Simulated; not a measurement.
The system is InPt3 (Yixunite).

```xyz
4
Lattice="3.9880 0.0000 0.0000 0.0000 3.9880 0.0000 0.0000 0.0000 3.9880" Properties=species:S:1:pos:R:3 pbc="T T T"
Pt    1.9940    0.0000    1.9940
Pt    0.0000    1.9940    1.9940
Pt    1.9940    1.9940    0.0000
In    0.0000    0.0000    0.0000
```

Base run:

| Item | Value |
| --- | --- |
| Program | unnamed code |
| Functional | r2SCAN |
| Potentials or basis | all-electron LAPW, scalar-relativistic |
| Cutoff | 241 eV |
| Density cutoff | 964 eV |
| Basis error allowed | 0.002 eV/atom |
| k mesh | 7 × 7 × 7 |
| Occupations | fermi-dirac, width 0.05 eV |
| Spin | no spin polarisation |

Its results: pressure 4.6 GPa.

**Question.** The run is repeated on the same cell with these changes: functional from r2SCAN to LDA. What comes out?

**Answer.** Pressure -4.1 GPa.

Not every run made on this cell is shown here.

Wall-clock times with 4 atoms in the input: LDA band structure, 24 s; r2SCAN band structure, 28 s. They ran on 2 threads of AMD EPYC 7R13 (Zen 3). This isn't a like-for-like benchmark. The hosts were shared, so the times are rough. The program was a development build.
